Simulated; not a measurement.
# Relaxing Ga2Cu

Computed with an electronic-structure code, DFT r2SCAN, scalar-relativistic, plane waves, PAW. Run with 500 eV cutoff, 18×18×10 k-mesh, Gaussian smearing of 0.10 eV, no spin polarisation.

What was changed: uniaxial strain along c, with a, b and atoms relaxed: +4.5 %.

Command:

```bash
dft run input.yaml --threads 1 --pin off --max-ram 2560MiB --backend cpu --events-out ev --progress --plain --runs-dir out
```

Input:

```yaml
crystal:
  lattice:
    - [2.7885049762, 0.0, 0.0]
    - [0.0, 2.7885049762, 0.0]
    - [0.0, 0.0, 5.9923033505]
  atoms:
    - { symbol: Ga, position: [0.5, 0.5, 0.2852343673] }
    - { symbol: Ga, position: [0.5, 0.5, 0.7147656327] }
    - { symbol: Cu, position: [0.0, 0.0, 0.0] }
basis:
  ecutwfc: 500
kpoints:
  mp_grid: { grid: [18, 18, 10] }
hamiltonian:
  xc: r2scan
scf:
  occupations: { method: gaussian, width: 0.1 }
output:
  forces: true
  stress: true
  eigenvalues: true
  write_density: true
  write_potential: true
  elf: true
  volumetric_format: npy
relax:
  adjacent_minimum: "off"
  f_tol: 0.008
  max_steps: 40
  cell: { stress_tol: 0.015, fix: [c, angles] }
```

F is the free energy. Steps run on the plane waves of an earlier cell, but the last one, and at times one on the way, on a freshly chosen basis, so a repeated geometry can differ a little in energy. The held parts of the cell keep their stress, so P needn't end at zero.

Steps:

| step | F − F(1) (eV) | largest force component (eV/Å) | V (Å³/atom) | P (GPa) |
| --- | --- | --- | --- | --- |
| 1 | 0.0000 | 0.046 | 15.532 | -2.47 |
| 2 | -0.0004 | 0.010 | 15.482 | -2.27 |
| 3 | -0.0005 | 0.000 | 15.474 | -2.24 |
| 4 | -0.0004 | 0.000 | 15.474 | -2.24 |

Relaxed structure:

```yaml
crystal:
  lattice:
    - [2.78336, 0.00000, 0.00000]
    - [0.00000, 2.78336, 0.00000]
    - [0.00000, 0.00000, 5.99230]
  atoms:
    - { symbol: Ga, position: [0.50000, 0.50000, 0.28612] }
    - { symbol: Ga, position: [0.50000, 0.50000, 0.71388] }
    - { symbol: Cu, position: [0.00000, 0.00000, 0.00000] }
```

The structure is tetragonal, space group P4/mmm (No. 123). The conventional cell has a = 2.783 Å, b = 2.783 Å, c = 5.992 Å, α = 90.00°, β = 90.00°, γ = 90.00°. Ga (site symmetry 4mm) has 5 Ga at 2.56 to 2.78 Å and 4 Cu at 2.61 Å as nearest neighbours. Around Cu (site symmetry 4/mmm) lie 8 Ga at 2.61 Å and 4 Cu at 2.78 Å.

The run converged. The run took 4.5 min on 1 thread of Arm Neoverse V1 (shared host), peak memory 0.8 GiB.